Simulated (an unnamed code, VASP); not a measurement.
# One calculation of InP, two programs

```
In P
1.0
     0.00000    2.91355    2.91355
     2.91355    0.00000    2.91355
     2.91355    2.91355    0.00000
In P
1 1
Direct
  0.00000 0.00000 0.00000
  0.75000 0.75000 0.75000
```

Alike in both runs: functional LDA; k mesh 10 × 10 × 10; occupations gaussian, width 0.02 eV; no spin polarisation.

The unnamed code relaxed the structure, and its values are those at the end. VASP's run is a single point on that final structure, the one shown.

|  | VASP | unnamed code |
| --- | --- | --- |
| version | VASP 6.6.1 | unnamed code |
| potentials or method | VASP PAW LDA potentials, release 64 (In_d, P) | scalar-relativistic, plane waves, PAW |
| plane-wave cutoff (eV) | 520 | 420 |
| valence electrons in the cell | 18 | 18 |

|  | VASP | unnamed code | unnamed code less VASP |
| --- | --- | --- | --- |
| gap on the k mesh at the Fermi level (eV) | 0.61 | 0.58 | -0.029 |
| least direct gap on the mesh (eV) | 0.61 | 0.58 | -0.029 |
| pressure (GPa) | 0.0 | 0.0 | -0.02 |

Caveats: spin-orbit coupling is left out, which moves the levels of the heavy elements. LDA gaps usually lie below the measured ones, often by a third to a half.
